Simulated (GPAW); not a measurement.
ZrS:

```
Zr S
1.0
     0.00000    2.62500    2.62500
     2.62500    0.00000    2.62500
     2.62500    2.62500    0.00000
Zr S
1 1
Direct
  0.00000 0.00000 0.00000
  0.50000 0.50000 0.50000
```

* Program: GPAW 26.7.0
* Task: relaxation of cell and atoms
* Functional: PBE
* Dispersion: D4
* Potentials or basis: GPAW PAW data sets (gpaw-data 1.2.1)
* Cutoff: 600 eV
* Basis: pw
* k mesh: 9 × 9 × 9
* Occupations: fermi-dirac, width 0.05 eV
* Spin: no spin polarisation

At the start: pressure -5.3 GPa; volume 18.09 Å³/atom.

**Question.** How do energy, volume and symmetry change on relaxing?

**Answer.** Over 4 steps the energy falls by 12.1 meV/atom and the volume is 17.37 Å³/atom (-4.0 %); space group Fm-3m (No. 225, to 0.05 Å).

The path:
| step | energy change (eV) | largest force (eV/Å) | pressure (GPa) | volume (Å³) |
| --- | --- | --- | --- | --- |
| 1 | 0.0000 | 0.0000 | -5.32 | 36.18 |
| 2 | -0.0129 | 0.0000 | -3.74 | 35.71 |
| 3 | -0.0240 | 0.0000 | 0.21 | 34.68 |
| 4 | -0.0241 | 0.0000 | -0.01 | 34.74 |

Final structure:
```yaml
crystal:
  lattice:
    - [0.00000, 2.58969, 2.58969]
    - [2.58969, 0.00000, 2.58969]
    - [2.58969, 2.58969, 0.00000]
  atoms:
    - { symbol: Zr, position: [0.00000, 0.00000, 0.00000] }
    - { symbol: S, position: [0.50000, 0.50000, 0.50000] }
```

Caveat: the real-space grid changes only in steps as the cell moves; pairwise dispersion overbinds metals, which lowers pressure and volume.

Cost: the PBE+D4 cell relaxation behind this (2 atoms in its input) took 1.7 min of wall time on one thread of Arm Neoverse V2. The host was shared, so the time is rough.
